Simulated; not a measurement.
MgCdTe2 as a strained film

Theory: DFT PBE, scalar-relativistic, plane waves, PAW. (420 eV cutoff, 6×6×4 k-mesh, Gaussian smearing of 0.02 eV, no spin polarisation)

The relaxed crystal:

```yaml
crystal:
  lattice:
    - [4.64945, 0.00000, 0.00000]
    - [0.00000, 4.64945, 0.00000]
    - [0.00000, 0.00000, 6.53830]
  atoms:
    - { symbol: Mg, position: [0.50000, 0.50000, 0.50000] }
    - { symbol: Cd, position: [0.00000, 0.00000, 0.00000] }
    - { symbol: Te, position: [0.00000, 0.50000, 0.25609] }
    - { symbol: Te, position: [0.50000, 0.00000, 0.74391] }
```

The a-b plane is strained alike in both directions, as on a substrate, while c and the atoms relax within the symmetry that the strain leaves. Stress is positive in compression; energies are free energies at the smearing used, per atom.

```csv
strain (%),c (Å),σ in plane (GPa),ΔE (meV/atom)
-6.0,7.0271,2.64,33.27
-4.0,6.8695,1.66,14.20
-2.0,6.7065,0.78,3.42
+0.0,6.5383,0.00,0.00
+2.0,6.3605,-0.68,3.08
+4.0,6.1781,-1.31,11.87
+6.0,5.9854,-1.88,25.66
```

Get the biaxial modulus twice, from the stresses and from the energies of the innermost pair.

From stress: M = −Δσ/Δε = (0.78 − (-0.68)) / 0.040 = 37 GPa. Two in-plane directions each store σε/2, so the energy density is Mε²: M = (mean ΔE)/(V ε²) = 3.25 meV / (35.335 Å³ × 0.020²) × 0.16022 GPa Å³/meV = 37 GPa. The two agree.

How well does Mε², with M from the stresses, predict the outermost points?

29.1 meV predicted against 33.3 computed at -6.0 %; 29.1 meV predicted against 25.7 computed at +6.0 %. Compression costs more than stretching, the usual sign of bonds that stiffen as they shorten.

How does c respond, and up to what thickness can a film with 1 % or 2 % misfit stay coherent on a thick substrate?

c answers with ε_c = −1.32 ε. In an isotropic solid that ratio is 2ν/(1 − ν), so ν = r/(2 + r) = 0.40. A film of thickness h stores Mε²h per area, 3.7 mJ/m² per nm at 1 %. The Matthews–Blakeslee balance for pure edge misfit dislocations, h = b/(8πf(1 + ν)) × (ln(h/b) + 1), with b taken as the in-plane vector a = 4.65 Å, solved by iteration, gives 4.3 nm at f = 1 % and 1.4 nm at 2 %. This is an isotropic estimate in which the moduli cancel; the real Burgers vector, glide system, anisotropy and slow kinetics can shift it by a factor of a few, mostly upward.

Cost: 7 runs of about 8.4 core-minutes in all, on Arm Neoverse V2 (shared hosts).